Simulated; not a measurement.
**BaF2 (Frankdicksonite): Wannier functions and tight-binding models**

Aim: build maximally localised Wannier functions for BaF2 (Frankdicksonite) from several sets of trial orbitals, and check spreads and centres. The runs, in order: PBE, anion s p, 6×6×6; PBE, anion s p, 4×4×4; PBE, anion p, 6×6×6; PBE, all s p, disentangled, 6×6×6; PBE, cation s and anion p, disentangled, 6×6×6; r2SCAN, anion s p, 6×6×6; r2SCAN, all s p, disentangled, 6×6×6; r2SCAN, cation s and anion p, disentangled, 6×6×6; HSE06, anion s p, 6×6×6; HSE06, all s p, disentangled, 6×6×6 (level, trial orbitals, Wannier mesh).

Computed with an electronic-structure code (plane waves, PAW, unless a step's input says otherwise).

### Step 1. The system as given

The structure is cubic, space group Fm-3m (No. 225). Conventional cell: a = 6.194 Å, b = 6.194 Å, c = 6.194 Å, α = 90.00°, β = 90.00°, γ = 90.00°. Ba (site symmetry m-3m) has 8 F at 2.68 Å as nearest neighbours. F (site symmetry -43m) is surrounded by 4 Ba at 2.68 Å.

Coordinates:

```
Ba F
1.0
     0.00000    3.09716    3.09716
     3.09716    0.00000    3.09716
     3.09716    3.09716    0.00000
Ba F
1 2
Cartesian
  0.0000 0.0000 0.0000
  1.5486 1.5486 1.5486
  4.6457 4.6457 4.6457
```

The cell was relaxed beforehand with r2SCAN; those runs aren't shown. No run includes spin-orbit coupling, which matters for Ba.

### Step 2. PBE, anion s p, 6×6×6

Contents of input.yaml:

```yaml
crystal:
  lattice:
    - [0.0, 3.0971612425, 3.0971612425]
    - [3.0971612425, 0.0, 3.0971612425]
    - [3.0971612425, 3.0971612425, 0.0]
  atoms:
    - { symbol: Ba, position: [0.0, 0.0, 0.0] }
    - { symbol: F, position: [0.25, 0.25, 0.25] }
    - { symbol: F, position: [0.75, 0.75, 0.75] }
kpoints:
  mp_grid: { grid: [6, 6, 6] }
  band_path:
    path:
      - [[0.0, 0.0, 0.0], [0.5, -1.670880768903e-35, 0.5], [0.625, 0.25, 0.625]]
      - [[0.375, 0.375, 0.75], [0.0, 0.0, 0.0], [0.5, 0.5, 0.5], [0.5, 0.25, 0.75], [0.5, -1.670880768903e-35, 0.5]]
    npoints: 10
hamiltonian:
  xc: pbe
scf:
  occupations: { method: fixed }
  n_extra_bands: 6
output:
  forces: false
  stress: false
  eigenvalues: true
  wannier:
    kmesh: [6, 6, 6]
    projections: [{ species: F, l: s }, { species: F, l: p }]
    minimise: true
    write_hr: true
    conv_tol: 1.0e-08
    max_iter: 3000
```

Run with:

```bash
$ dft run input.yaml --threads 4 --pin off --max-ram 3686MiB --backend cpu --events-out ev --progress --plain --runs-dir out
```

Further steps of the session: PBE, anion s p, 4×4×4; PBE, anion p, 6×6×6; PBE, all s p, disentangled, 6×6×6; PBE, cation s and anion p, disentangled, 6×6×6; r2SCAN, anion s p, 6×6×6; r2SCAN, all s p, disentangled, 6×6×6; r2SCAN, cation s and anion p, disentangled, 6×6×6; HSE06, anion s p, 6×6×6; HSE06, all s p, disentangled, 6×6×6.

Q: Predict the results of all the runs planned. Wanted: total spread, PBE, anion s p, 6×6×6; total spread, PBE, anion s p, 4×4×4; total spread, PBE, anion p, 6×6×6; total spread, PBE, all s p, disentangled, 6×6×6; total spread, PBE, cation s and anion p, disentangled, 6×6×6; total spread, r2SCAN, anion s p, 6×6×6; total spread, r2SCAN, all s p, disentangled, 6×6×6; total spread, r2SCAN, cation s and anion p, disentangled, 6×6×6; total spread, HSE06, anion s p, 6×6×6.

As calculated:

| quantity | value |
| --- | --- |
| total spread, PBE, anion s p, 6×6×6 | 6.03 Å² over 8 functions |
| total spread, PBE, anion s p, 4×4×4 | 5.76 Å² over 8 functions |
| total spread, PBE, anion p, 6×6×6 | 5.69 Å² over 6 functions |
| total spread, PBE, all s p, disentangled, 6×6×6 | 13.51 Å² over 12 functions |
| total spread, PBE, cation s and anion p, disentangled, 6×6×6 | 9.40 Å² over 7 functions |
| total spread, r2SCAN, anion s p, 6×6×6 | 5.98 Å² over 8 functions |
| total spread, r2SCAN, all s p, disentangled, 6×6×6 | 12.90 Å² over 12 functions |
| total spread, r2SCAN, cation s and anion p, disentangled, 6×6×6 | 9.55 Å² over 7 functions |
| total spread, HSE06, anion s p, 6×6×6 | 6.14 Å² over 8 functions |
| total spread, HSE06, all s p, disentangled, 6×6×6 | 13.06 Å² over 12 functions |
| centres of the first set | 0.31 Å from the nearest atom |

**Reading.** With PBE, anion s p, 6×6×6 the 8 functions move off the atoms, with a mean spread of 0.75 Å²; 93 % of the total is gauge invariant. The total spread goes from 5.76 Å² on 4×4×4 to 6.03 Å² on 6×6×6: finite differences in k understate it on coarse meshes. On one set and mesh the functional gives 6.03 (PBE), 5.98 (r2SCAN), 6.14 (HSE06) Å².

**Sources of the measured values.**

EXAFS at the Ba L₃ edge on powdered undoped crystal at 300 K gives Ba–F 2.685 Å, Ba–Ba 4.384 Å and third-shell Ba–F 5.141 Å, each ± 0.014 Å and identical to the crystallographic distance tabulated beside it [1]. Thermal expansion and zero-point motion lengthen these distances by roughly 0.4% over a static lattice, or about 0.01 Å in the first shell and 0.02 Å in the third.

In the crossluminescence excitation spectrum of a cleaved single crystal at 300 K, transitions from the Ba 5p core band to the conduction band set in at 18.1 eV [1]. This is not the fundamental gap, which opens from the F 2p states. Spin-orbit splitting raises the upper 5p level, lowering the onset by roughly 0.7 eV relative to a calculation without it; electron–hole attraction lowers it further.

Far-infrared spectra of films on a (111) BaF₂ substrate show the substrate phonon at 186 cm⁻¹ [2], where the transverse optical mode is usually found.

Ellipsometry of an evaporated film about 660 Å thick on chromium gives a best-fit index of 1.456 ± 0.002 at the mercury green line [3], lower than the index of the bulk crystal by roughly 0.02.

Sources

[1] "Effect of local environment on crossluminescence kinetics in SrF2:Ba and CaF2:Ba solid solutions" (2015, arXiv:1506.02325)
[2] "Interband absorption edge in topological insulators Bi$_2$(Te$_{1-x}$Se$_x$)$_3$" (2017, arXiv:1711.08177)
[3] "Treasure of the Past VII: Measurement of the Thickness and Refractive Index of Very Thin Films and the Optical Properties of Surfaces by Ellipsometry" (2001, doi:10.6028/jres.106.025)

Timing: 10 timed runs behind this (inputs of 3 atoms) took 0.97 s to 2.1 min of wall time each (median 4.8 s), on 4 threads of Arm Neoverse V2. The hosts were shared, so the times are rough. The program was a development build.
